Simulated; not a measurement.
Sb2Au:

```
CELL_PARAMETERS angstrom
0.00000 3.32800 3.32800
3.32800 0.00000 3.32800
3.32800 3.32800 0.00000
ATOMIC_POSITIONS crystal
Au 0.00000 0.00000 0.00000
Sb 0.75000 0.75000 0.75000
Sb 0.25000 0.25000 0.25000
```

- Program: an electronic-structure code
- Task: relaxation of cell and atoms
- Functional: r2SCAN
- Potentials or basis: built-in PAW
- Cutoff: 500 eV (not typed: the program's choice for these potentials)
- k mesh: 7 × 7 × 7
- Occupations: fermi-dirac, width 0.05 eV
- Spin: no spin polarisation

At the start: volume 24.57 Å³/atom.

**Question.** Where does the relaxation end?

**Answer.** It ends after 5 steps and the volume is 26.67 Å³/atom (+8.5 %); space group Fm-3m (No. 225, to 0.05 Å).

Step by step:
```csv
step,energy change (eV),largest force (eV/Å),volume (Å³)
1,0.0000,0.0000,73.72
2,-0.0694,0.0000,85.03
3,-0.1379,0.0000,80.74
4,-0.1398,0.0000,80.01
5,-0.1411,0.0000,80.01
```

Final structure:
```
CELL_PARAMETERS angstrom
0.00000 3.42007 3.42007
3.42007 0.00000 3.42007
3.42007 3.42007 0.00000
ATOMIC_POSITIONS crystal
Au 0.00000 0.00000 0.00000
Sb 0.75000 0.75000 0.75000
Sb 0.25000 0.25000 0.25000
```

Caveat: the plane-wave basis is chosen anew once the cell has moved, so the energies of steps on either side of that aren't comparable; the PAW data sets come from PBE, with cores solved anew for the run's functional, which leaves a small shift of forces and pressure.

Run time: the r2SCAN cell relaxation behind this (3 atoms in its input) took 20 s of wall time on 2 threads of Arm Neoverse V1, with a peak memory of 0.59 GiB. Command: `dft run input.yaml --threads 2 --pin off --max-ram 5632MiB --backend cpu --events-out ev --progress --plain --runs-dir out`. The host was shared, so the time is rough. The program was a development build.
